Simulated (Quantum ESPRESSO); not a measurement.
A run of Quantum ESPRESSO 7.5:

The input pw.in:

```
&CONTROL
  calculation = 'scf'
  prefix = 'pwscf'
  outdir = './tmp'
  pseudo_dir = './pseudo'
  tprnfor = .true.
  disk_io = 'low'
/
&SYSTEM
  ibrav = 0
  celldm(1) = 8
  nat = 7
  ntyp = 2
  ecutwfc = 50
  ecutrho = 250
  nbnd = 79
  input_dft = 'pw91'
  occupations = 'smearing'
  smearing = 'mv'
  degauss = 0.00734986
/
&ELECTRONS
  conv_thr = 7d-09
  electron_maxstep = 150
  mixing_beta = 0.3
  mixing_mode = 'local-TF'
  tqr = .true.
/
ATOMIC_SPECIES
Ag   107.8682 ag_pbe_v1.4.uspp.F.UPF
Pt   195.0840 pt_pbe_v1.4.uspp.F.UPF
CELL_PARAMETERS alat
  0.6573995316931   0.0000000000000   0.0000000000000
 -0.3286997658365   0.5693246948764   0.0000000000000
  0.0000000000000   0.0000000000000   6.9412758700096
ATOMIC_POSITIONS crystal
Ag     0.0000000000    0.0000000000    0.2552294816
Pt     0.6666666700    0.3333333400    0.3368196544
Ag     0.0000000000    0.0000000000    0.4184098272
Pt     0.6666666700    0.3333333400    0.5000000000
Ag     0.0000000000    0.0000000000    0.5815901728
Pt     0.6666666700    0.3333333400    0.6631803456
Ag     0.0000000000    0.0000000000    0.7447705184
K_POINTS automatic
11 11 1 0 0 0
```

pp_density.in

```
&INPUTPP
  prefix = 'pwscf'
  outdir = './tmp'
  filplot = 'density.dat'
  plot_num = 0
/
&PLOT
  nfile = 1
  filepp(1) = 'density.dat'
  iflag = 3
  output_format = 6
  fileout = 'density.cube'
/
```

pp_potential.in

```
&INPUTPP
  prefix = 'pwscf'
  outdir = './tmp'
  filplot = 'potential.dat'
  plot_num = 11
/
&PLOT
  nfile = 1
  filepp(1) = 'potential.dat'
  iflag = 3
  output_format = 6
  fileout = 'potential.cube'
/
```

Potentials or basis: GBRV 1.5 PBE.

Run with:

```console
$ OMP_NUM_THREADS=1 mpirun -n 2 pw.x -nk 2 -in pw.in > pw.out
$ OMP_NUM_THREADS=1 mpirun -n 1 pp.x -in pp_density.in > pp_density.out
$ OMP_NUM_THREADS=1 mpirun -n 1 pp.x -in pp_potential.in > pp_potential.out
```

Hardware: 2 MPI ranks on Arm Neoverse V2, on a shared host.

**Question.** Estimate the wall time of this run.

**Answer.** It took 2.6 min on 2 MPI ranks on Arm Neoverse V2 (shared host), peak memory 0.62 GiB a rank. Counts: scf iterations 18, k pools 2, bands 79, k points 16, g dense 88737.
